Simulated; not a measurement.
**What moves the field gradients of Rb₃BS₃?**

Cell of run 1: a COD entry, taken as it stands.

Space group P2_1/c (No. 14); a = 10.2150, b = 6.4070, c = 13.0690 Å, β = 103.64°.

```csv
site,Wyckoff,site symmetry,x,y,z
Rb1,4e,1,0.4017,0.9397,0.3010
Rb5,4e,1,0.2591,0.1468,0.9917
Rb9,4e,1,0.0328,0.7772,0.3588
B,4e,1,0.2330,0.6206,0.1269
S17,4e,1,0.3375,0.6519,0.0326
S21,4e,1,0.0863,0.7853,0.1197
S25,4e,1,0.2838,0.4271,0.2340
```

One atom of each set is listed.

Relaxed positions (PBE, cell held):

Rb1 (0.4024, 0.9402, 0.3013)
Rb5 (0.2565, 0.1448, 0.9922)
Rb9 (0.0316, 0.7851, 0.3591)
B (0.2346, 0.6191, 0.1275)
S17 (0.3370, 0.6495, 0.0304)
S21 (0.0871, 0.7874, 0.1206)
S25 (0.2849, 0.4259, 0.2341)

All runs are DFT with the program (plane waves and PAW, scalar-relativistic unless spin–orbit coupling is named, Γ-centred meshes, Fermi–Dirac smearing where given) in this cell.

Run 1: PBE, atoms as given; 420 eV, 3×5×3 k-points, smearing 0.02 eV.
Run 2: PBE, atoms relaxed; 420 eV, 3×5×3 k-points, smearing 0.02 eV.
Run 3: r2SCAN, at the relaxed atoms; 500 eV, 3×5×3 k-points, smearing 0.02 eV.

```csv
run,Rb5 V_zz (η),Rb9 V_zz (η),S17 V_zz (η),S21 V_zz (η),S25 V_zz (η)
1,-4.81 (0.76),-4.05 (0.80),-10.08 (0.73),-9.88 (0.76),-9.24 (0.98)
2,?,?,?,?,?
3,-4.95 (0.74),-4.17 (0.80),-10.46 (0.77),-10.18 (0.84),-9.40 (0.98)
```

V_zz in 10²¹ V/m²; 5 of the 7 sets of like atoms are followed.

Task: Estimate the row of run 2.

Result: Rb5: -4.76 (0.75); Rb9: -3.95 (0.85); S17: -10.24 (0.77); S21: -10.05 (0.83); S25: -9.36 (0.96). It lies nearest to run 3, from whose tensors on these sites it differs by 0.24 at most (largest principal value of the difference, on S17). Taken one at a time, the positions of the atoms (as given or relaxed) move the tensors on these sites by up to 0.52 (largest principal value of the change, on S21), the functional (r2SCAN with its higher cutoff) by 0.24 (S17).

Without spin–orbit coupling (the program notes it for Rb) the gradients can shift by some per cent, and by up to a factor of two, as the program warns. In run 1 the atoms aren't at the calculated equilibrium (largest force 0.34 eV/Å).

Run times: 3 timed runs behind this (inputs of 28 atoms) took 88 s to 4.6 min of wall time each, on one thread of Intel Xeon 6975P-C (Granite Rapids). Launch command: `dft run input.yaml --threads 1 --pin off --max-ram 3072MiB --backend cpu --events-out ev --progress --plain --runs-dir out`. The hosts were shared, and the program was a development build.
